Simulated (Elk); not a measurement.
## Density of states of GaFe₃

```xyz
4
Lattice="3.6380 0.0000 0.0000 0.0000 3.6380 0.0000 0.0000 0.0000 3.6380" Properties=species:S:1:pos:R:3 pbc="T T T"
Ga    0.0000    0.0000    0.0000
Fe    0.0000    1.8190    1.8190
Fe    1.8190    1.8190    0.0000
Fe    1.8190    0.0000    1.8190
```

The cell is the one relaxed in the Materials Project (mp-19870), not relaxed further here; entries there can be hypothetical.

Runs of this kind can end on a higher state of the open shell or of the magnetic order, so this needn't be the ground state of the method.

Theory: DFT, PBE, all-electron APW+lo, Dirac cores, scalar-relativistic bands in Elk 11.2.3 with local patches.

Settings: a Γ-centred 9×9×9 k mesh, Fermi–Dirac smearing of 0.0544 eV, R·Kmax = 8 on the mean sphere radius, lmax = 10, spin-polarised from start moments Fe2 up, Fe3 up, Fe4 up, ending with a cell moment of 6.92 μB; no run of a second program bears this one out, and levels, gaps and moments can depend on Elk's basis and start.

States per eV and cell, averaged over 0.4 eV, from -5.9 to 3.9 eV, with energies (bin centres) from the Fermi level; empty bins are left out. The partial columns, the largest 5 alone, are parts inside the muffin-tin spheres by angular momentum, or the part between the spheres (interstitial), summed over atoms of an element and both spins.

| E (eV) | spin-up | spin-down | Fe d | interstitial | Fe p | Ga p | Fe s |
| --- | --- | --- | --- | --- | --- | --- | --- |
| -5.8 | 0.36 | 0.18 | 0.08 | 0.24 | 0.03 | 0.05 | 0.12 |
| -5.4 | 0.87 | 0.29 | 0.28 | 0.46 | 0.07 | 0.10 | 0.21 |
| -5.0 | 1.09 | 0.49 | 0.47 | 0.59 | 0.09 | 0.13 | 0.25 |
| -4.7 | 1.13 | 0.73 | 0.64 | 0.66 | 0.11 | 0.17 | 0.24 |
| -4.3 | 1.66 | 0.71 | 1.12 | 0.71 | 0.11 | 0.17 | 0.20 |
| -3.9 | 3.01 | 0.79 | 2.32 | 0.91 | 0.15 | 0.21 | 0.16 |
| -3.5 | 3.24 | 0.81 | 2.66 | 0.87 | 0.15 | 0.19 | 0.13 |
| -3.1 | 3.58 | 0.71 | 3.14 | 0.76 | 0.14 | 0.12 | 0.09 |
| -2.7 | 3.50 | 1.09 | 3.37 | 0.79 | 0.17 | 0.12 | 0.08 |
| -2.3 | 3.72 | 3.11 | 4.81 | 1.29 | 0.30 | 0.28 | 0.10 |
| -2.0 | 3.95 | 2.45 | 5.09 | 0.87 | 0.18 | 0.15 | 0.06 |
| -1.6 | 5.82 | 2.86 | 7.46 | 0.85 | 0.17 | 0.05 | 0.07 |
| -1.2 | 4.04 | 2.43 | 5.41 | 0.69 | 0.19 | 0.04 | 0.06 |
| -0.8 | 2.27 | 3.08 | 4.28 | 0.66 | 0.22 | 0.06 | 0.05 |
| -0.4 | 2.16 | 2.81 | 4.02 | 0.57 | 0.20 | 0.07 | 0.04 |
| 0.0 | 0.95 | 1.38 | 1.85 | 0.27 | 0.10 | 0.05 | 0.02 |
| 0.4 | 0.28 | 1.81 | 1.77 | 0.21 | 0.06 | 0.03 | 0.01 |
| 0.7 | 0.62 | 4.18 | 4.15 | 0.40 | 0.10 | 0.06 | 0.04 |
| 1.1 | 0.91 | 5.10 | 5.10 | 0.52 | 0.15 | 0.09 | 0.07 |
| 1.5 | 0.77 | 4.09 | 4.06 | 0.42 | 0.16 | 0.09 | 0.05 |
| 1.9 | 0.62 | 2.27 | 2.41 | 0.23 | 0.10 | 0.07 | 0.03 |
| 2.3 | 0.54 | 0.58 | 0.73 | 0.18 | 0.08 | 0.08 | 0.02 |
| 2.7 | 0.51 | 1.01 | 0.97 | 0.24 | 0.11 | 0.12 | 0.03 |
| 3.1 | 0.51 | 1.26 | 1.08 | 0.30 | 0.14 | 0.14 | 0.05 |
| 3.4 | 0.48 | 0.80 | 0.66 | 0.26 | 0.12 | 0.13 | 0.04 |
| 3.8 | 0.37 | 0.63 | 0.47 | 0.22 | 0.10 | 0.11 | 0.04 |

Which of the resolved shells contributes most within 0.3 eV of the Fermi level?

Fe d, with 80 % of all states there; Fe p follows with 4 %.

Where is the centre of the filled Fe d states between -15 eV and the top of the filled states?

-2.09 eV from the Fermi level.

Timing: the Elk run behind this (4 atoms in its input) took 9.4 min (wall time) on one thread (processor not recorded).
